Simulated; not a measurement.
# Two runs on Zr$_{2}$Cu

The geometry is COD entry 1524981, unchecked; take it as a test cell.

First run: DFT, PBE, PAW with the program's default frozen-core files, scalar-relativistic.

Command: `dft run input.yaml --threads 1 --pin off --max-ram 3072MiB --backend cpu --events-out ev --progress --plain --runs-dir out` The run took 52 s on 1 thread of Intel(R) Xeon(R) 6975P-C (Granite Rapids) (shared host).

```yaml
crystal:
  lattice:
    - [-1.6102, 1.6102, 5.5916]
    - [1.6102, -1.6102, 5.5916]
    - [1.6102, 1.6102, -5.5916]
  atoms:
    - { symbol: Zr, position: [0.34, 0.34, 0.0] }
    - { symbol: Zr, position: [0.66, 0.66, 0.0] }
    - { symbol: Cu, position: [0.0, 0.0, 0.0] }
kpoints:
  mp_grid: { grid: [14, 14, 14] }
scf:
  occupations: { method: fermi_dirac, width: 0.05 }
hamiltonian:
  xc: pbe
  pseudopotentials: { kind: paw }
output:
  forces: true
  stress: true
  efg: { contact_densities: true }
relax:
  f_tol: 0.005
  max_steps: 80
  cell: {}
```

Result: converged; relaxed volume 19.494 Å³/atom; 44 SCF iterations in all.

Spin polarisation is left out, and whether a magnetic state lies lower isn't shown here.

A second input differs as follows:

```diff
@@ -12,7 +12,9 @@
 scf:
   occupations: { method: fermi_dirac, width: 0.05 }
+  max_iter: 60
 hamiltonian:
   xc: pbe
   pseudopotentials: { kind: paw }
+  hubbard: { sites: [{ species: Zr, l: f, u_eff: 30.0 }] }
 output:
   forces: true
```

Question: What is wrong with it, and what does the program do?

Answer: The fault is a U on a shell that isn't there. The run refused before any iteration. The log ends:
```
Error: inconsistent input (hamiltonian.hubbard.sites[].l, hamiltonian.hubbard.sites[].shell): the file of Zr doesn't list 4f, and it can't be added: PBE doesn't bind the shell 4f of the free atom, whose level lies at +1.03 eV. Type an atom or ion with it (hamiltonian.pseudopotentials.projection_atoms), take another file or name another shell
```
